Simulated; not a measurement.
# RbCl: the crystal squeezed far

One table from this session's results is given with a row withheld; the runs are named, their logs left out.

Method: DFT r²SCAN, with the methods named in each step.

1 further run of the same task is left out (it didn't finish).

## Starting point

It takes space group Fm-3m (No. 225, cubic). The conventional cell has a = 6.548 Å, b = 6.548 Å, c = 6.548 Å, α = 90.00°, β = 90.00°, γ = 90.00°. Rb (site symmetry m-3m) is surrounded by 6 Cl at 3.27 Å. Cl (site symmetry m-3m) is surrounded by 6 Rb at 3.27 Å.

Structure file:

```cif
data_structure
_symmetry_space_group_name_H-M 'P 1'
_symmetry_Int_Tables_number 1
_cell_length_a 4.6301
_cell_length_b 4.6301
_cell_length_c 4.6301
_cell_angle_alpha 60.000
_cell_angle_beta 60.000
_cell_angle_gamma 60.000
_cell_volume 70.19
loop_
_atom_site_label
_atom_site_type_symbol
_atom_site_fract_x
_atom_site_fract_y
_atom_site_fract_z
_atom_site_occupancy
Rb1 Rb 0.00000 0.00000 0.00000 1
Cl1 Cl 0.50000 0.50000 0.50000 1
```

Whether this phase is the stable one at these pressures isn't tested.

Atoms are numbered in the order of the input: Rb1, Cl2.

Set-up of the first run:

File input.yaml:

```yaml
crystal:
  lattice:
    - [0.0, 3.274, 3.274]
    - [3.274, 0.0, 3.274]
    - [3.274, 3.274, 0.0]
  atoms:
    - { symbol: Rb, position: [0.0, 0.0, 0.0] }
    - { symbol: Cl, position: [0.5, 0.5, 0.5] }
kpoints:
  mp_grid: { grid: [8, 8, 8] }
  band_path:
    path:
      - [0.0, 0.0, 0.0]
      - [0.5, 0.0, 0.5]
      - [0.625, 0.25, 0.625]
      - [0.375, 0.375, 0.75]
      - [0.0, 0.0, 0.0]
      - [0.5, 0.5, 0.5]
      - [0.5, 0.25, 0.75]
      - [0.5, 0.0, 0.5]
    npoints: 14
scf:
  occupations: { method: fermi_dirac, width: 0.03 }
hamiltonian:
  xc: r2scan
  pseudopotentials: { kind: all_electron, lapw: { basis_error: 0.001 } }
output:
  forces: true
  stress: true
  eigenvalues: true
  populations: true
```

On the command line:

```sh
$ dft run input.yaml --threads 1 --pin off --max-ram 2048MiB --backend cpu --events-out ev --progress --plain --runs-dir out
```

Among the steps run: The reference volume, LAPW; Volume scaled by 1, crystal datasets; Volume scaled by 0.85, LAPW; Volume scaled by 0.8, LAPW; Volume scaled by 0.55, LAPW; Volume scaled by 0.55, crystal datasets.

One table of the session follows, with a row left open; its other results are not shown here.

```
          method  volume over the first  volume (Å³/atom)  pressure (GPa)  gap on the k mesh (eV)
            LAPW                      1            35.094            0.55                    5.65
            LAPW                   0.85                 ?               ?                       ?
            LAPW                    0.8            28.075            8.05                    6.32
            LAPW                   0.55            19.302           50.47                    4.31
             PAW                      1            35.094            0.55                    5.65
             PAW                   0.85            29.830            5.26                    6.25
             PAW                    0.8            28.075            8.05                    6.32
             PAW                   0.55            19.302           50.52                    4.31
crystal datasets                      1            35.094            0.55                    5.65
crystal datasets                   0.55            19.302           50.47                    4.31
```

Q: Estimate the row for LAPW, 0.85 from the others.

As computed: volume (Å³/atom): 29.830; pressure (GPa): 5.25; gap on the k mesh (eV): 6.24.

To keep in mind: Rows by PAW come from runs of the same series that aren't printed here. Warnings in the runs' records: gradients without spin orbit, crystal datasets made.

Cost: 10 timed runs behind this (inputs of 2 atoms) took 5.3 to 12 s of wall time each (median 8 s), on one thread of Arm Neoverse V1. The hosts were shared, and the program was a development build.
